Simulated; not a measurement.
# Zr$_{2}$Ni: pressure against volume

Zr$_{2}$Ni, I4/mcm, a = 6.421 Å, c = 5.147 Å. The structure is a COD entry; whether it is the stable form wasn't checked. The program: PBEsol, PAW, 420 eV, Γ-centred 10×10×10 mesh on 6 atoms, Gaussian smearing 0.10 eV; no spin polarisation. Shape and atoms are relaxed at each volume; pressure is positive in compression.

```tsv
V (Å³/atom)	P (GPa)
15.565	21.08
16.095	14.61
16.626	?
17.156	4.19
17.687	0.00
18.218	-3.62
18.748	-6.72
19.456	-10.20
```

Take V0 = 17.687 Å³/atom, fit the third-order Birch–Murnaghan form to the other rows, and predict the missing pressure.

With the Eulerian strain f = ½[(V0/V)^(2/3) − 1] and y = P/[3f(1 + 2f)^(5/2)], the form is the line y = B0 + 1.5 B0 (B0′ − 4) f. Rows (f, y): 0.04447, 127.7; 0.03245, 128.2; 0.01026, 129.4; -0.00976, 129.9; -0.01905, 129.6; -0.03079, 129.4. Means f = 0.004597, y = 129.03; Σ(Δf)² = 0.004415, ΣΔfΔy = -0.1131; the slope is their ratio. y = 129.2 − 25.62 f GPa, so B0 = 129.2 GPa and B0′ = 4 + 2 × (-25.62)/(3 × 129.2) = 3.87. At V = 16.626, f = 0.02105, y = 128.66 and P = 9.01 GPa. The run gave 9.02 GPa, so the fit is 0.01 GPa too low, within the rms miss on the fitted rows (0.03 GPa).

Wall times with 6 atoms in the input, where recorded: PBEsol fixed-volume relaxation (7 runs), 2.5 to 5.1 min each; PBEsol cell relaxation, 6.9 min. They ran on one thread of Arm Neoverse N1 or Arm Neoverse V1. The times give a sense of scale, and aren't a controlled comparison. The hosts were shared, and the program was a development build.
